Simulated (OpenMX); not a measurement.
# PbO (Litharge) (P1) in OpenMX: convergence with VNA

Aim: find how far VNA must go before the results for PbO (Litharge) settle, at PBE. This setting moves, with any that are tied to it; all else stays.

Everything below comes from runs of OpenMX 3.8.5. Logs are shortened: lines on timing, memory, paths and dates and some standing lists are left out, and cuts for length are marked.

## (1) The cell of the first run

The typed cell holds 4 atoms: a = 3.990 Å, b = 3.990 Å, c = 5.010 Å, α = 90.00°, β = 90.00°, γ = 90.00°.

The cell isn't the ideal one: atoms moved at random, drawn with an rms of 0.15 Å.

## (2) With VNA 1 3

Contents of PbO.dat:

```
System.CurrrentDirectory             ./
System.Name                          PbO
DATA.PATH                            ./DFT_DATA13
level.of.stdout                      1
level.of.fileout                     0
Species.Number                       2
<Definition.of.Atomic.Species
  Pb  Pb8.0-s3p2d2           Pb_PBE13
  O   O6.0-s2p2              O_PBE13
Definition.of.Atomic.Species>

Atoms.Number                         4
Atoms.SpeciesAndCoordinates.Unit     AU
<Atoms.SpeciesAndCoordinates
    1  Pb    3.8853808094    0.1149398703    7.2475630110   7.000  7.000
    2  Pb   -0.1350943097    3.8039336512    2.5643651352   7.000  7.000
    3  O     3.4792006195    3.7361414461    0.1094540899   3.000  3.000
    4  O    -0.1175788729    0.0644142818   -0.5892115979   3.000  3.000
Atoms.SpeciesAndCoordinates>

Atoms.UnitVectors.Unit               AU
<Atoms.UnitVectors
     7.5400072373    0.0000000000    0.0000000000
     0.0000000000    7.5400072373    0.0000000000
     0.0000000000    0.0000000000    9.4675278844
Atoms.UnitVectors>

scf.XcType                           GGA-PBE
scf.SpinPolarization                 off
scf.ElectronicTemperature            580.226
scf.energycutoff                     500.0
scf.maxIter                          100
scf.EigenvalueSolver                 band
scf.Kgrid                            5 5 5
scf.Mixing.Type                      rmm-diisk
scf.Init.Mixing.Weight               0.05
scf.Min.Mixing.Weight                0.001
scf.Max.Mixing.Weight                0.3
scf.Mixing.History                   25
scf.Mixing.StartPulay                8
scf.criterion                        1.0e-8
scf.stress.tensor                    on
MD.Type                              nomd
scf.BufferL.VNA                      1
scf.RadialF.VNA                      3
```

Potentials or basis: OpenMX 2013 PBE set, Pb8.0-s3p2d2, O6.0-s2p2, grid cutoff 500 Ry.

On the command line:

```sh
> openmx PbO.dat -nt 1 > PbO.std
```

PbO.out:

```text
Required cutoff energy (Ryd) for 3D-grids = 500.0000
      Used cutoff energy (Ryd) for 3D-grids = 506.2252, 506.2252, 539.5387
  Num. of grids of a-, b-, and c-axes = 54, 54, 70

  Num.Grid1.    54
  Num.Grid2.    54
  Num.Grid3.    70

  Cell_Volume =    538.245141544891 (Bohr^3)
  GridVol     =      0.002636905455 (Bohr^3)
  Cell vectors (bohr) of the grid cell (gtv)
    gtv_a =  0.139629763654,  0.000000000000,  0.000000000000
    gtv_b =  0.000000000000,  0.139629763654,  0.000000000000
    gtv_c =  0.000000000000,  0.000000000000,  0.135250398349
    |gtv_a| =  0.139629763654
    |gtv_b| =  0.139629763654
    |gtv_c| =  0.135250398349

***********************************************************

***********************************************************
                  SCF history at MD= 1
***********************************************************

   SCF=   1  NormRD=  1.000000000000  Uele= -25.098836198419
   SCF=   2  NormRD=  4.723525805523  Uele= -24.830728151473
   SCF=   3  NormRD=  4.692114451970  Uele= -24.822837910871
   SCF=   4  NormRD=  2.243030596694  Uele= -24.256316879714
   SCF=   5  NormRD=  0.908194460781  Uele= -23.970928366431
   SCF=   6  NormRD=  0.682377936166  Uele= -23.949401800704
   SCF=   7  NormRD=  0.463992806147  Uele= -24.003404963161
   SCF=   8  NormRD=  0.317189626040  Uele= -24.030660705253
   SCF=   9  NormRD=  0.025383176940  Uele= -24.050096384987
   SCF=  10  NormRD=  0.044776552525  Uele= -24.049100664253
   SCF=  11  NormRD=  0.005190878740  Uele= -24.044117482512
   SCF=  12  NormRD=  0.009176899257  Uele= -24.040914959901
   SCF=  13  NormRD=  0.000493634461  Uele= -24.041944349875
   SCF=  14  NormRD=  0.000245225106  Uele= -24.041807490324
   SCF=  15  NormRD=  0.000015778950  Uele= -24.041846195693
   SCF=  16  NormRD=  0.000002461331  Uele= -24.041846134057
   SCF=  17  NormRD=  0.000000637860  Uele= -24.041847129627
   SCF=  18  NormRD=  0.000000137428  Uele= -24.041847103230
   SCF=  19  NormRD=  0.000000015971  Uele= -24.041847086667
   SCF=  20  NormRD=  0.000000002078  Uele= -24.041847088028

***********************************************************
        Total energy (Hartree) at MD = 1
***********************************************************

  Uele.        -24.041847088028

  Ukin.         94.426481794019
  UH0.       -2101.258031806089
  UH1.           0.078568380059
  Una.         -72.431086391189
  Unl.         -15.799733724182
  Uxc0.        -17.929504618973
  Uxc1.        -17.929504618973
  Ucore.      1968.636235657131
  Uhub.          0.000000000000
  Ucs.           0.000000000000
  Uzs.           0.000000000000
  Uzo.           0.000000000000
  Uef.           0.000000000000
  UvdW           0.000000000000
  Utot.       -162.206575328197

  Note:

  Utot = Ukin+UH0+UH1+Una+Unl+Uxc0+Uxc1+Ucore+Uhub+Ucs+Uzs+Uzo+Uef+UvdW

  Uene:   band energy
  Ukin:   kinetic energy
  UH0:    electric part of screened Coulomb energy
  UH1:    difference electron-electron Coulomb energy
  Una:    neutral atom potential energy
  Unl:    non-local potential energy
  Uxc0:   exchange-correlation energy for alpha spin
  Uxc1:   exchange-correlation energy for beta spin
  Ucore:  core-core Coulomb energy
  Uhub:   LDA+U energy
  Ucs:    constraint energy for spin orientation
  Uzs:    Zeeman term for spin magnetic moment
  Uzo:    Zeeman term for orbital magnetic moment
  Uef:    electric energy by electric field
  UvdW:   semi-empirical vdW energy

  (see also PRB 72, 045121(2005) for the energy contributions)

  Chemical potential (Hartree)      -0.173146528978

***********************************************************
           Eigenvalues (Hartree) of SCF KS-eq.
***********************************************************

   Chemical Potential (Hatree) =  -0.17314652897767
   Number of States            =  39.99999999999996
   Eigenvalues
              Up-spin           Down-spin

   kloop=0
   k1=  -0.40000 k2=  -0.40000 k3=  -0.40000

    1   -0.85475683386830  -0.85475683386830
    2   -0.84614039577780  -0.84614039577780
    3   -0.79102900618224  -0.79102900618224
    4   -0.78941819494744  -0.78941819494744
    5   -0.78784205336807  -0.78784205336807
    6   -0.78583966750423  -0.78583966750423
[... 49 lines left out ...]
   25    0.05913384236252   0.05913384236252
   26    0.08353791055236   0.08353791055236
   [... 28 higher levels ...]

   [... 60 further k-points ...]

   kloop=62
   k1=   0.00000 k2=  -0.00000 k3=   0.00000

    1   -0.86480283409392  -0.86480283409392
    2   -0.84577447989260  -0.84577447989260
    3   -0.79052554701382  -0.79052554701382
    4   -0.79030154391842  -0.79030154391842
    5   -0.78907351054257  -0.78907351054257
    6   -0.78889749424435  -0.78889749424435
[... 18 lines left out ...]
   25    0.03967033659798   0.03967033659798
   26    0.06683156491657   0.06683156491657
   [... 28 higher levels ...]

***********************************************************
                   Mulliken populations
***********************************************************

  Total spin moment (muB)   0.000000000

                    Up spin      Down spin     Sum           Diff
      1   Pb      6.749430833  6.749430833  13.498861666   0.000000000
      2   Pb      6.690508324  6.690508324  13.381016648   0.000000000
      3    O      3.280352996  3.280352996   6.560705992   0.000000000
      4    O      3.279707847  3.279707847   6.559415693   0.000000000

 Sum of MulP: up   =    20.00000 down          =    20.00000
              total=    40.00000 ideal(neutral)=    40.00000

  Decomposed Mulliken populations

    1   Pb          Up spin      Down spin     Sum           Diff
            multiple
  s           0    0.935695655  0.935695655   1.871391309   0.000000000
   sum over m      0.935695655  0.935695655   1.871391309   0.000000000
  s           1   -0.000629721 -0.000629721  -0.001259443   0.000000000
   sum over m     -0.000629721 -0.000629721  -0.001259443   0.000000000
  s           2   -0.001297011 -0.001297011  -0.002594023   0.000000000
   sum over m     -0.001297011 -0.001297011  -0.002594023   0.000000000
   sum over m+mul  0.933768922  0.933768922   1.867537843   0.000000000
  px          0    0.230384216  0.230384216   0.460768432   0.000000000
  py          0    0.220881928  0.220881928   0.441763855   0.000000000
  pz          0    0.307755280  0.307755280   0.615510560   0.000000000
   sum over m      0.759021424  0.759021424   1.518042847   0.000000000
  px          1    0.007278085  0.007278085   0.014556171   0.000000000
  py          1    0.004055964  0.004055964   0.008111929   0.000000000
  pz          1    0.008505228  0.008505228   0.017010456   0.000000000
[... 68 lines left out ...]
   sum over m      0.973232831  0.973232831   1.946465662   0.000000000
  s           1   -0.012357149 -0.012357149  -0.024714298   0.000000000
   sum over m     -0.012357149 -0.012357149  -0.024714298   0.000000000
   sum over m+mul  0.960875682  0.960875682   1.921751364   0.000000000
  px          0    0.741520115  0.741520115   1.483040230   0.000000000
  py          0    0.807593416  0.807593416   1.615186832   0.000000000
  pz          0    0.768969724  0.768969724   1.537939449   0.000000000
   sum over m      2.318083255  2.318083255   4.636166511   0.000000000
  px          1    0.003713185  0.003713185   0.007426370   0.000000000
  py          1   -0.000344939 -0.000344939  -0.000689878   0.000000000
  pz          1   -0.002619336 -0.002619336  -0.005238673   0.000000000
   sum over m      0.000748910  0.000748910   0.001497819   0.000000000
   sum over m+mul  2.318832165  2.318832165   4.637664330   0.000000000

***********************************************************
       xyz-coordinates (Ang) and forces (Hartree/Bohr)
***********************************************************

<coordinates.forces
  4
    1    Pb     2.05606   0.06082   3.83525  -0.041021501225 -0.006498048695 -0.046067033709
    2    Pb    -0.07149   2.01296   1.35700  -0.001502491422  0.001225436209 -0.018493926244
    3     O     1.84111   1.97708   0.05792   0.012508681232  0.009563836928  0.008640592662
    4     O    -0.06222   0.03409  -0.31180   0.029852400951 -0.004243043073  0.055884168950
coordinates.forces>

***********************************************************
       Fractional coordinates of the final structure
***********************************************************

     1     Pb     0.51530200000064   0.01524399999663   0.76551799999893
     2     Pb     0.98208299999611   0.50449999999763   0.27085899999570
     3      O     0.46143199999711   0.49550899999373   0.01156100000301
     4      O     0.98440599999449   0.00854299999625   0.93776499999848
```

Run time: 4.4 min. Hardware: 1 thread of Arm Neoverse N1, shared host; peak memory 1.6 GiB.

What came out:

```yaml
Free_energy: -4413.8658 eV
Pressure: 8.3 GPa
Largest_force: 3.265 eV/Å
Band_gap_on_the_k_mesh: 1.02 eV, indirect (least direct gap 1.77 eV)
Mulliken_charges: Pb +0.50, +0.62; O -0.56 e
```

## (3) With VNA 2 4

PbO.dat, as its differences from that of step 2:

```diff
@@ -43,3 +43,3 @@
 MD.Type                              nomd
-scf.BufferL.VNA                      1
-scf.RadialF.VNA                      3
+scf.BufferL.VNA                      2
+scf.RadialF.VNA                      4
```

Potentials or basis: OpenMX 2013 PBE set, Pb8.0-s3p2d2, O6.0-s2p2, grid cutoff 500 Ry.

On the command line:

```sh
> openmx PbO.dat -nt 1 > PbO.std
```

It took 4.4 min on 1 thread of Arm Neoverse N1, shared host; peak memory 1.6 GiB.

What came out:

| Item | Value |
| --- | --- |
| Free energy | -4414.1929 eV |
| Pressure | 7.5 GPa |
| Largest force | 3.200 eV/Å |
| Band gap on the k mesh | 1.09 eV, indirect (least direct gap 1.90 eV) |
| Mulliken charges | Pb +0.44, +0.56; O -0.50 e |

## (4) With VNA 3 6

PbO.dat, as its differences from that of step 3:

```diff
@@ -43,3 +43,3 @@
 MD.Type                              nomd
-scf.BufferL.VNA                      2
-scf.RadialF.VNA                      4
+scf.BufferL.VNA                      3
+scf.RadialF.VNA                      6
```

On the command line:

```sh
> openmx PbO.dat -nt 1 > PbO.std
```

Wall time 3.9 min (1 thread of Arm Neoverse N1, shared host); peak memory 1.6 GiB.

Results:

| Quantity | Value |
| --- | --- |
| Free energy | -4414.3763 eV |
| Pressure | 7.0 GPa |
| Largest force | 3.370 eV/Å |
| Band gap on the k mesh | 1.06 eV, indirect (least direct gap 1.91 eV) |
| Mulliken charges | Pb +0.43, +0.55; O -0.49 e |

## (5) With VNA 4 8

PbO.dat, as its differences from that of step 4:

```diff
@@ -43,3 +43,3 @@
 MD.Type                              nomd
-scf.BufferL.VNA                      3
-scf.RadialF.VNA                      6
+scf.BufferL.VNA                      4
+scf.RadialF.VNA                      8
```

On the command line:

```sh
> openmx PbO.dat -nt 1 > PbO.std
```

Run time: 4.6 min. Hardware: 1 thread of Arm Neoverse N1, shared host; peak memory 1.6 GiB.

Results:

```
Free energy            : -4414.3652 eV
Pressure               : 7.1 GPa
Largest force          : 3.412 eV/Å
Band gap on the k mesh : 1.04 eV, indirect (least direct gap 1.91 eV)
Mulliken charges       : Pb +0.43, +0.55; O -0.49 e
```

## (6) With VNA 5 10

PbO.dat, as its differences from that of step 5:

```diff
@@ -43,3 +43,3 @@
 MD.Type                              nomd
-scf.BufferL.VNA                      4
-scf.RadialF.VNA                      8
+scf.BufferL.VNA                      5
+scf.RadialF.VNA                      10
```

Potentials or basis: OpenMX 2013 PBE set, Pb8.0-s3p2d2, O6.0-s2p2, grid cutoff 500 Ry.

On the command line:

```sh
> openmx PbO.dat -nt 1 > PbO.std
```

Run time: 4.8 min. Hardware: 1 thread of Arm Neoverse N1, shared host; peak memory 1.7 GiB.

What came out:

| Property | Result |
| --- | --- |
| Free energy | -4414.3353 eV |
| Pressure | 7.3 GPa |
| Largest force | 3.338 eV/Å |
| Band gap on the k mesh | 1.05 eV, indirect (least direct gap 1.87 eV) |
| Mulliken charges | Pb +0.43, +0.55; O -0.49 e |

## (7) With VNA 6 12

PbO.dat, as its differences from that of step 6:

```diff
@@ -43,3 +43,3 @@
 MD.Type                              nomd
-scf.BufferL.VNA                      5
-scf.RadialF.VNA                      10
+scf.BufferL.VNA                      6
+scf.RadialF.VNA                      12
```

On the command line:

```sh
> openmx PbO.dat -nt 1 > PbO.std
```

Wall time 5 min (1 thread of Arm Neoverse N1, shared host); peak memory 1.7 GiB.

Results:

| Property | Result |
| --- | --- |
| Free energy | -4414.3397 eV |
| Pressure | 7.3 GPa |
| Largest force | 3.321 eV/Å |
| Band gap on the k mesh | 1.05 eV, indirect (least direct gap 1.87 eV) |
| Mulliken charges | Pb +0.43, +0.55; O -0.48, -0.49 e |

## (8) With VNA 6 16

PbO.dat, as its differences from that of step 7:

```diff
@@ -44,2 +44,2 @@
 scf.BufferL.VNA                      6
-scf.RadialF.VNA                      12
+scf.RadialF.VNA                      16
```

On the command line:

```sh
> openmx PbO.dat -nt 1 > PbO.std
```

Run time: 5.2 min. Hardware: 1 thread of Arm Neoverse N1, shared host; peak memory 1.8 GiB.

It converged, with:

| Property | Result |
| --- | --- |
| Free energy | -4414.3415 eV |
| Pressure | 7.3 GPa |
| Largest force | 3.321 eV/Å |
| Band gap on the k mesh | 1.05 eV, indirect (least direct gap 1.87 eV) |
| Mulliken charges | Pb +0.43, +0.55; O -0.48, -0.49 e |

## (9) Result

```
 VNA  energy less the tightest run, at zero smearing (meV/atom)  pressure (GPa)  largest force (eV/Å)  gap on the mesh (eV)  SCF cycles  CPU time (s)  peak memory (GiB)
 1 3                                                     118.93            8.30                 3.265                 1.021          20           260                1.6
 2 4                                                      37.16            7.53                 3.200                 1.093          20           270                1.6
 3 6                                                      -8.70            6.97                 3.370                 1.057          16           230                1.6
 4 8                                                      -5.92            7.12                 3.412                 1.041          20           280                1.6
5 10                                                       1.55            7.28                 3.338                 1.049          20           290                1.7
6 12                                                       0.44            7.28                 3.321                 1.049          20           300                1.7
6 16                                                       0.00            7.27                 3.321                 1.049          20           310                1.8
```

Against the tightest run, the energy stays within 1 meV/atom from 6 12 on; the pressure stays within 0.1 GPa from 5 10 on; the largest force stays within 0.005 eV/Å from 6 12 on; the gap on the mesh stays within 0.01 eV from 3 6 on. The tightest run that finished is the yardstick and may itself not be fully converged.

Caveats: spin-orbit coupling is left out, which as a rule narrows the gap of such compounds by several tenths of an eV; an odd mesh through Γ misses points on the zone boundary, where band edges often lie; the basis of atomic orbitals isn't converged, which shifts pressures, moduli and gaps.
